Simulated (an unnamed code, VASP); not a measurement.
**Si55C53 (Si_C1): VASP beside the unnamed code**

One calculation is typed for both programs; each brings its own data sets. How far apart do they land? The cell is taken from a series of runs on this material, whose earlier steps may have relaxed, scaled, displaced or heated it; both programs get it as it stands.

Calculated with the unnamed code; plane waves, with VASP 6.6.1 beside it; r2SCAN.

### Step 1. Starting point

The cell holds 108 atoms: 55 Si and 53 C. Cell: a = 9.236 Å, b = 9.236 Å, c = 15.108 Å, α = 90.0°, β = 90.0°, γ = 120.0°. It derives from SiC (SiC (P6_3mc)). Nearest the centre at fractional (0.556, 0.444, 0.542): Si31 at 0.03 Å, Si48 at 2.12 Å, Si29 at 2.13 Å, Si54 at 2.13 Å, Si27 at 2.17 Å, C78 at 3.12 Å, C101 at 3.12 Å, C60 at 3.12 Å.

### Step 2. The unnamed code: single point, r2SCAN

The unnamed code runs on its PAW soft_1 files.

With cell and atoms fixed, the geometry can't cause a difference; cores, projectors, grids and the points listed under the comparison can.

Contents of input.yaml:

```yaml
crystal:
  checkpoint: "../q0.relax.run"
  host: checkpoint
basis:
  ecutwfc: 500
  xc_grid: 2
hamiltonian:
  xc: r2scan
  pseudopotentials: { kind: paw, paw: { folder: soft_1 } }
kpoints:
  mp_grid: { grid: [2, 2, 2], shift: [0.5, 0.5, 0.5] }
scf:
  occupations: { method: fermi_dirac, width: 0.01 }
  max_iter: 100
output:
  forces: true
  eigenvalues: true
  charged_corrections:
    epsilon: [7.09, 7.09, 7.35]
    static_epsilon: [10.43, 10.43, 10.95]
    defect_position: [0.555556, 0.444444, 0.541528]
  eigenstates: { localisation: true }
  populations: true
  band_densities: [{ bands: [v1, v1] }, { bands: [c1, c1] }]
  write_density: true
  write_potential: true
  volumetric_format: npy
checkpoint:
  read: "../q0.relax.run"
  write: "../q0.point.run"
  compress: false
  write_wavefunctions: false
  write_every: 100000
```

Run with:

```console
$ dft run input.yaml --threads 8 --pin off --max-ram 15073MiB --backend cpu --events-out ev --progress --plain --runs-dir out
```

Numbers of over 12 decimals in the logs are rounded to 6 here.

What it wrote:

```text
crystal.checkpoint: the structure is that of <dir>, a `relax` run, at its step 6: its result, under r2scan at a charge of 0 e; 108 atoms read, 0 with a starting moment; crystal.structure_sha256 for this input is
Engine: dft, aarch64-unknown-linux-gnu
Pseudopotentials: kind: paw
Pseudopotential: Si, paw, valence charge 4, recommended cutoff 500 eV (meta_gga), soft_1/Si.paw
Pseudopotential: C, paw, valence charge 4, recommended cutoff 500 eV (meta_gga), soft_1/C.paw
Functional definition: r2SCAN
  parameter k0 = 0.174
  parameter k1 = 0.065
  parameter a1 = 4.9479
  exchange = r2scan_x(k0 = k0, k1 = k1, a1 = a1)
  correlation = r2scan_c
Crystal: 108 atoms, lattice volume = 1116.095 Å³
Basis set: ecut = 500 eV, 28399 PW (Γ), exchange–correlation on 144×144×240 points (8 copies of the dense FFT grid, shifted against one another)
Bands: 324, of which v1, the nominal top of the filled ones, is band 216 counted from 1 (215 counted from 0)
Symmetry: 1 space group operations
Space group: P1 (ITA 1), of the structure as read, at distance tolerance 1.0e-4 Å
k-points: 4 of 8 (time reversal used)
Non-local potential: Si, projectors of the file, l = 0: 2, l = 1: 2, l = 2: 1
Non-local potential: C, projectors of the file, l = 0: 2, l = 1: 2, l = 2: 1
PAW form: soft (Blöchl's): semilocal exchange-correlation on the pseudo side does not see the compensation charge
PAW frozen core: Si, regenerated for the run's functional (the file was generated under x = pbe(κ = 0.804, μ = 0.219515), c = pbe(β = 0.066725))
PAW frozen core: C, regenerated for the run's functional (the file was generated under x = pbe(κ = 0.804, μ = 0.219515), c = pbe(β = 0.066725))
PAW one-centre angular grid: Si, 302 points (default); XC on 160 Gauss nodes
PAW one-centre angular grid: C, 302 points (default); XC on 219 of its mesh's 2255 points in the sphere
Initial density: read from a saved state, or passed on in memory by an earlier SCF of this step, an earlier step, the calling program or the single point that the run made first
Initial wavefunctions: pseudopotential atomic-orbital guess — the wavefunctions supplied were not used: k-point sampling differs
Functional: x = r2scan, c = r2scan; τ floored in thin density (d = 2e-4 eV/Å³)
iter 1 solved again at ethr=1.78e-5 eV; its pass at ethr=3.10e-3 eV (dr2=7.69e-2 eV) is discarded
SCF iter   1: F=—  HF=-48514.762661 eV  |F-HF|=—  |Δ(HF+E_count)|=         —  Δρ=3.11e-3  dr2=7.41e-2  dr2_τ=4.84e-3  ethr=1.78e-5  ⟨swp⟩=8.8  Hψ=9633  notcnv=0
preconditioner: auto → Resta (q_TF=auto, 2.329 Å⁻¹)  ε∞=4.3  [insulator: Δε(μ)=2.069 eV  Ē_g=12.719 eV  σ=0.010 eV  W_gap=1.00  n_scr=244 (ndim 8)  ℏωp=23.1 eV  f_vac=0.000  D(μ)=0.00/eV (n_scr^D=0)  ε∞_Penn≈4.3]
SCF iter   2: F=—  HF=-48514.766553 eV  |F-HF|=—  |Δ(HF+E_count)|=   3.89e-3  Δρ=1.70e-3  dr2=1.82e-2  dr2_τ=5.83e-4  ethr=1.71e-5  ⟨swp⟩=4.2  Hψ=2583  notcnv=0
SCF iter   3: F=—  HF=-48514.771835 eV  |F-HF|=—  |Δ(HF+E_count)|=   5.28e-3  Δρ=3.84e-4  dr2=1.14e-3  dr2_τ=9.84e-5  ethr=4.21e-6  ⟨swp⟩=4.0  Hψ=2475  notcnv=0
SCF iter   4: F=—  HF=-48514.772283 eV  |F-HF|=—  |Δ(HF+E_count)|=   4.48e-4  Δρ=4.52e-5  dr2=1.44e-5  dr2_τ=4.90e-7  ethr=2.64e-7  ⟨swp⟩=3.0  Hψ=2162  notcnv=0
SCF iter   5: F=—  HF=-48514.771811 eV  |F-HF|=—  |Δ(HF+E_count)|=   4.72e-4  Δρ=6.81e-6  dr2=5.87e-7  dr2_τ=5.62e-8  ethr=3.33e-9  ⟨swp⟩=2.0  Hψ=2142  notcnv=0
SCF iter   6: F=-48514.771811 eV  HF=-48514.771811 eV  |F-HF|=1.22e-8  |Δ(HF+E_count)|=   5.03e-8  Δρ=1.86e-6  dr2=4.32e-8  dr2_τ=3.95e-9  ethr=2.31e-11  ⟨swp⟩=15.8  Hψ=10232  notcnv=0
SCF 1 converged in 6 iterations: F = -48514.771811 eV  dr2 = 4.32e-8
  greatest PAW one-centre occupation: 0.683 electrons in one spin orbital (limit 2), on the Si atom at site 58 (counted from 0), in its partial waves of l = 0
SCF converged after 6 iterations
Free energy (F): -48514.771811 eV
Harris-Foulkes:  -48514.771811 eV  (|F-HF|=1.22e-8)
Internal energy: -48514.771811 eV  (E = F + TS)
E sigma→0 (E₀):  -48514.771811 eV
Fermi energy:    11.050712 eV
--- Per-component energies (eV) ---
  E_band       = 1414.049847
  E_kinetic    = 7204.869924
  E_local      = -5106.580800  (includes V_loc(G=0)·N_el)
  E_nonlocal   = 2385.024109
  E_hartree    = 1751.214991
  E_xc         = -5494.943742
  E_vxc        = -6363.597445  (∫ρ·V_xc dr)
  E_paw        = -33895.487613  (= ΣΔE_a)
  E_vpaw       = -503.020553  (= ΣTr[D̂ρ^β])
  E_aug_tail   = 0.000810  (compensation charges beyond the density's cutoff)
  E_vtau       = 294.927042  (kinetic-family band-sum trace: ∫τ·v_τ [+ j·A + Jᵃ·Aᵃ] dr)
  E_ewald      = -15353.352652
  E_core_change = -5.516836  (= ΣΔE_core)
  E_smearing   = -0.000000  (= −TS)
  E_closure    = 0.000000  (closes the sum)
  Σ components = -48514.771811   (vs F -48514.771811, Δ=0.00e0)
--- Forces (eV/Å), atoms counted from 1 ---
  atom   1  Si     0.04048726    -0.02650093     0.03804108
[...]
k-point 3: bands = [... 212 lower, 9.3067, 9.4752, 9.6447, 10.0128, 12.0873, 12.2276, 12.7409, 12.7459, ... 104 higher]
--- Löwdin populations: 108 sites ---
  site symbol       q [e]
     0     Si      2.9321
     1     Si      2.9294
     2     Si      2.9390
     3     Si      2.9438
     4     Si      2.9417
     5     Si      2.9443
     6      C      4.9846
     7      C      4.9882
     8      C      4.9700
     9      C      4.9757
    10      C      4.9727
    11      C      4.9749
    12     Si      2.9282
    13     Si      2.9297
    14     Si      2.9389
    15     Si      2.9423
    16     Si      2.9424
    17     Si      2.9443
    18      C      4.9846
    19      C      4.9881
    20      C      4.9685
    21      C      4.9757
    22      C      4.9717
    23      C      4.9793
[...]
100     Si      3.1735
   101     Si      2.9451
   102      C      4.9889
   103      C      4.9742
   104      C      4.9700
   105      C      4.9757
   106      C      4.9727
   107      C      4.9748
  spilling = 0.010277 (of n_electrons = 432.000000)
--- Band densities, each state counted as filled ---
  window                                       electrons  max residual (eV)  cut levels
  bands: [v1, v1]                               2.000000             3.5e-9           0
  bands: [c1, c1]                               2.000000             3.3e-4           0
```

Elapsed: 1.8 min, on 8 threads of Arm Neoverse V1, shared host; peak memory 8.1 GiB.

### Step 3. VASP: single point, r2SCAN

The same cell, functional, mesh and smearing now go to VASP, with its own data sets.

Lines of VASP's logs that name or quote its potential files are left out.

Contents of INCAR:

```
SYSTEM = Si55C53
PREC = Accurate
ENCUT = 580
EDIFF = 1E-06
NELM = 120
ISMEAR = -1
SIGMA = 0.01
LREAL = Auto
ALGO = Normal
METAGGA = R2SCAN
LASPH = .TRUE.
NBANDS = 296
LORBIT = 11
LWAVE = .FALSE.
LCHARG = .FALSE.
ISIF = 2
ISYM = 0
GGA_COMPAT = .FALSE.
EFERMI = MIDGAP
LMIXTAU = .TRUE.
KPAR = 4
```

Contents of POSCAR:

```
Si55C53
1.0
    9.2359949282      0.0000000000      0.0000000000
   -4.6179974641      7.9986062370      0.0000000000
    0.0000000000      0.0000000000     15.1078644027
Si C
55 53
Direct
    0.1116225810      0.2219364965      0.8330545054
    0.2203897001      0.1100618707      0.3306818459
    0.2220901902      0.1110417639      0.6668975111
[... 1 atom line left out ...]
    0.0000512884      0.0001243579      0.4995316135
[... 2 atom lines left out ...]
    0.2203358309      0.4451176807      0.3307235362
    0.2221535040      0.4445568684      0.6669319014
[... 1 atom line left out ...]
    0.0001829468      0.3350246843      0.4996025146
[... 5 atom lines left out ...]
    0.9996425636      0.6673063869      0.4989303469
[... 1 atom line left out ...]
    0.4431798846      0.2185632648      0.8361941874
    0.5548151313      0.1100515794      0.3306952179
    0.5553549335      0.1109044910      0.6669166677
[... 1 atom line left out ...]
    0.3328515116      0.0005083343      0.4989251705
[... 1 atom line left out ...]
    0.4432403430      0.5568060719      0.8362017020
    0.5550494373      0.4450492782      0.3336661907
    0.5555794042      0.4444625258      0.6849751522
[... 1 atom line left out ...]
    0.3053086849      0.3199336733      0.4935744841
[... 1 atom line left out ...]
    0.5553364835      0.4448999226      0.5431533225
[... 1 atom line left out ...]
    0.5549370715      0.7797290933      0.3307189261
    0.5554991953      0.7779049472      0.6669356744
[... 1 atom line left out ...]
    0.3329371626      0.6671948174      0.4990083530
[... 5 atom lines left out ...]
    0.6651058249      0.9999545459      0.4996024362
[... 1 atom line left out ...]
    0.7814824426      0.5568878718      0.8361956152
    0.8900084541      0.4452626423      0.3306902542
    0.8891695974      0.4447230440      0.6669196608
[... 1 atom line left out ...]
    0.6800947836      0.3200399720      0.4934599276
[... 2 atom lines left out ...]
    0.8900317159      0.7797087123      0.3306806997
    0.8890119962      0.7779855828      0.6669038765
[... 1 atom line left out ...]
    0.6802657218      0.6949019856      0.4935703775
[... 3 atom lines left out ...]
    0.1113053593      0.2220948763      0.7080937455
[... 1 atom line left out ...]
    0.2174220736      0.1063117164      0.5416510942
[... 5 atom lines left out ...]
    0.2171285566      0.4451003424      0.5417057458
[... 2 atom lines left out ...]
    0.9987995394      0.6671718048      0.3734950357
[... 5 atom lines left out ...]
    0.3329210163      0.0012830071      0.3734884459
    0.4416680116      0.2163916133      0.7130148245
[... 1 atom line left out ...]
    0.5544919039      0.1059608253      0.5416113942
[... 2 atom lines left out ...]
    0.3274392455      0.3313391633      0.3700226488
    0.4418963597      0.5581422103      0.7130045693
[... 3 atom lines left out ...]
    0.3329665566      0.6671171912      0.3735362358
[... 2 atom lines left out ...]
    0.5550377399      0.7830152377      0.5417383893
[... 3 atom lines left out ...]
    0.7779106990      0.2221688639      0.7080305737
[... 4 atom lines left out ...]
    0.6684272645      0.3316009584      0.3699533594
    0.7836474265      0.5584275312      0.7129964703
[... 1 atom line left out ...]
    0.8942170403      0.4456899829      0.5416328410
[... 2 atom lines left out ...]
    0.6688071442      0.6727151398      0.3700186444
    0.7779519628      0.8887608679      0.7080969832
[... 1 atom line left out ...]
    0.8938952830      0.7827962870      0.5416529851
    0.7782294711      0.8892166472      0.0413840122
```

Contents of KPOINTS:

```
Points of the shifted mesh
8
Reciprocal
 0.2500000000  0.2500000000  0.2500000000 1
 0.2500000000  0.2500000000  0.7500000000 1
 0.2500000000  0.7500000000  0.2500000000 1
 0.2500000000  0.7500000000  0.7500000000 1
 0.7500000000  0.2500000000  0.2500000000 1
 0.7500000000  0.2500000000  0.7500000000 1
 0.7500000000  0.7500000000  0.2500000000 1
 0.7500000000  0.7500000000  0.7500000000 1
```

The projector-augmented-wave data sets are Si and C (PBE family, release 64).

Run with:

```console
$ mpirun -np 8 vasp_std
```

What it wrote:

```text
[banner, memory and clock lines left out]
running    8 mpi-ranks, on    1 nodes
[...]
|                                                                             |
|           W    W    AA    RRRRR   N    N  II  N    N   GGGG   !!!           |
|           W    W   A  A   R    R  NN   N  II  NN   N  G    G  !!!           |
|           W    W  A    A  R    R  N N  N  II  N N  N  G       !!!           |
|           W WW W  AAAAAA  RRRRR   N  N N  II  N  N N  G  GGG   !            |
|           WW  WW  A    A  R   R   N   NN  II  N   NN  G    G                |
|           W    W  A    A  R    R  N    N  II  N    N   GGGG   !!!           |
|                                                                             |
|     For optimal performance we recommend to set                             |
|       NCORE = 2 up to number-of-cores-per-socket                            |
|     NCORE specifies how many cores store one orbital (NPAR=cpu/NCORE).      |
|     This setting can greatly improve the performance of VASP for DFT.       |
[...]
|               ----> ADVICE to this user running VASP <----                  |
|                                                                             |
|     You enforced a specific xc type in the INCAR file but a different       |
|     [... a line on the potential file left out ...]
|     I HOPE YOU KNOW WHAT YOU ARE DOING!                                     |
|                                                                             |

 LDA part: xc-table for (None), standard interpolation
 POSCAR, INCAR and KPOINTS ok, starting setup
[...]
entering main loop
       N       E                     dE             d eps       ncg     rms          rms(c)
DAV:   1     0.119934483844E+04    0.11993E+04   -0.21724E+05  4736   0.149E+03
DAV:   2    -0.103303211058E+04   -0.22324E+04   -0.20971E+04  5752   0.253E+02
DAV:   3    -0.119499212319E+04   -0.16196E+03   -0.16008E+03  5832   0.626E+01
DAV:   4    -0.119863201844E+04   -0.36399E+01   -0.36229E+01  5744   0.102E+01
[...]
DAV:  25    -0.103813397961E+04    0.13817E-05   -0.22502E-06  3280   0.357E-03    0.257E-02
DAV:  26    -0.103813398239E+04   -0.27796E-05   -0.48218E-06  4608   0.426E-03    0.131E-02
DAV:  27    -0.103813398322E+04   -0.82904E-06   -0.52681E-07  2752   0.218E-03
   1 F= -.10381340E+04 E0= -.10381340E+04  d E =0.000000E+00
```

Parts of OUTCAR (step 3):

```text
  FREE ENERGIE OF THE ION-ELECTRON SYSTEM (eV)
  ---------------------------------------------------
  free  energy   TOTEN  =     -1038.1339832228 eV

  energy  without entropy=    -1038.1339832228  energy(sigma->0) =    -1038.13398322
```

The run ends at a pressure of 2.89 GPa, with forces up to 0.15 eV/Å.

### Step 4. Comparison

Known differences besides the potentials themselves: VASP keeps PBE cores, the unnamed code makes them for the functional; the cutoff is 500 eV in the unnamed code and 580 eV in VASP (PREC = Accurate, projectors in real space). Total energies have different zeros and are not compared.

The two programs side by side:

```tsv
quantity	unnamed code	VASP	difference
gap on the k mesh (eV)	2.075	2.084	-0.010
```

Forces on 10 of the 108 atoms, those with the largest forces and the largest differences (eV/Å; atoms numbered as in POSCAR):

```tsv
atom	unnamed code x, y, z	VASP x, y, z
Si5	0.103, -0.057, 0.078	0.107, -0.060, 0.083
Si29	0.046, -0.002, 0.027	0.075, 0.014, 0.045
Si48	0.042, -0.020, 0.062	0.014, -0.003, 0.081
Si54	0.023, -0.037, 0.028	0.023, -0.070, 0.047
C60	-0.097, -0.053, -0.038	-0.100, -0.051, -0.043
C68	-0.068, 0.049, -0.042	-0.070, 0.046, -0.039
C89	-0.077, 0.001, -0.050	-0.071, 0.004, -0.054
C97	-0.071, 0.038, -0.045	-0.073, 0.039, -0.043
C98	0.096, -0.048, -0.047	0.100, -0.050, -0.041
C107	-0.006, 0.103, -0.037	-0.009, 0.105, -0.042
```

The forces differ by 4.7 meV/Å r.m.s., which is 12.3 % of the r.m.s. force of 0.039 eV/Å (both taken over all components). A gap on the mesh is an upper bound, since the band edges may lie between its points.

### Step 5. Summary of results

```
r.m.s. force difference (single point, r2SCAN) : 4.7 meV/Å
```

What this shows: The r.m.s. force difference is 4.7 meV/Å (single point, r2SCAN), within the 12 meV/Å picked in this series as the mark of a large difference. Such differences can come from data sets, numerical settings and the points named under the comparisons, not from the functional's error against experiment.

[Lines on the potential files, build, host, timing and source positions are cut from VASP's logs without a mark.]

[Logs are printed without paths, hosts, clocks, repeated set-up lines and the standing remarks that a program may print on its own settings, such as how far it seeks lower states.]

[Hosts, paths, dates, database ids (printed as entryN), source tags and the programs' standing remarks are cut or masked in the printed files.]

[VASP runs that did not converge can be left out without a line of their own.]
